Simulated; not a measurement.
A relaxation computed with an electronic-structure code, from input to last step.

```yaml
crystal:
  lattice:
    - [3.5741001733, 0.0, 0.0]
    - [0.0, 3.5741001733, 0.0]
    - [0.0, 0.0, 7.9274009766]
  atoms:
    - { symbol: Zr, position: [0.0, 0.5, 0.2765048086] }
    - { symbol: Zr, position: [0.5, 0.0, 0.7234951914] }
    - { symbol: Ge, position: [0.0, 0.0, 0.0] }
    - { symbol: Ge, position: [0.5, 0.5, 0.0] }
    - { symbol: S, position: [0.0, 0.5, 0.6205637497] }
    - { symbol: S, position: [0.5, 0.0, 0.3794362503] }
basis:
  ecutwfc: 420
kpoints:
  mp_grid: { grid: [10, 10, 6] }
hamiltonian:
  xc: pbe
scf:
  occupations: { method: gaussian, width: 0.1 }
output:
  forces: true
  stress: true
  eigenvalues: true
relax:
  adjacent_minimum: "off"
  f_tol: 0.01
  max_steps: 30
  cell: { stress_tol: 0.1, fix: [volume] }
```

```bash
dft run input.yaml --threads 2 --pin off --max-ram 5120MiB --backend cpu --events-out ev --progress --plain --runs-dir out
```

Theory: DFT PBE, scalar-relativistic, plane waves, PAW.

The volume is held at 0.94 times that of the relaxed cell.

Of 4 frames 3 are shown, positions in Å and forces in eV/Å; the SCF threshold varies from step to step. Steps run on the plane waves of an earlier cell, with a Pulay correction in the pressure. The basis is chosen afresh for the last frame, the zero of the energies, and at times for earlier ones too; energy and pressure step there, also at an unchanged geometry. The mark taken_back stands on steps that the optimiser undid.

```xyz
6
Lattice="3.5741 0.0000 0.0000 0.0000 3.5741 0.0000 0.0000 0.0000 7.9274" Properties=species:S:1:pos:R:3:forces:R:3 pbc="T T T" step=1 free_energy_over_end_meV_per_atom=0.03 pressure_GPa=8.40
Zr    0.0000    1.7871    2.1920    0.0000    0.0000    0.0387
Zr    1.7871    0.0000    5.7354    0.0000    0.0000   -0.0387
Ge    0.0000    0.0000    0.0000    0.0000    0.0000    0.0000
Ge    1.7871    1.7871    0.0000    0.0000    0.0000    0.0000
S     0.0000    1.7871    4.9195    0.0000    0.0000   -0.0268
S     1.7871    0.0000    3.0079    0.0000    0.0000    0.0268
6
Lattice="3.5735 0.0000 0.0000 0.0000 3.5735 0.0000 0.0000 0.0000 7.9299" Properties=species:S:1:pos:R:3:forces:R:3 pbc="T T T" step=2 free_energy_over_end_meV_per_atom=0.06 pressure_GPa=8.37 taken_back
Zr    0.0000    1.7868    2.1984    0.0000    0.0000   -0.0479
Zr    1.7868    0.0000    5.7314    0.0000    0.0000    0.0479
Ge    0.0000    0.0000    0.0000    0.0000    0.0000    0.0000
Ge    1.7868    1.7868    0.0000    0.0000    0.0000    0.0000
S     0.0000    1.7868    4.9142    0.0000    0.0000    0.0354
S     1.7868    0.0000    3.0156    0.0000    0.0000   -0.0354
6
Lattice="3.5746 0.0000 0.0000 0.0000 3.5746 0.0000 0.0000 0.0000 7.9251" Properties=species:S:1:pos:R:3:forces:R:3 pbc="T T T" step=4 free_energy_over_end_meV_per_atom=0.00 pressure_GPa=8.38
Zr    0.0000    1.7873    2.1943    0.0000    0.0000   -0.0028
Zr    1.7873    0.0000    5.7307    0.0000    0.0000    0.0028
Ge    0.0000    0.0000    0.0000    0.0000    0.0000    0.0000
Ge    1.7873    1.7873    0.0000    0.0000    0.0000    0.0000
S     0.0000    1.7873    4.9156    0.0000    0.0000   -0.0031
S     1.7873    0.0000    3.0095    0.0000    0.0000    0.0031
```

Time: 30 s on 2 threads of Arm Neoverse V2, on a shared host, peak memory 0.56 GiB.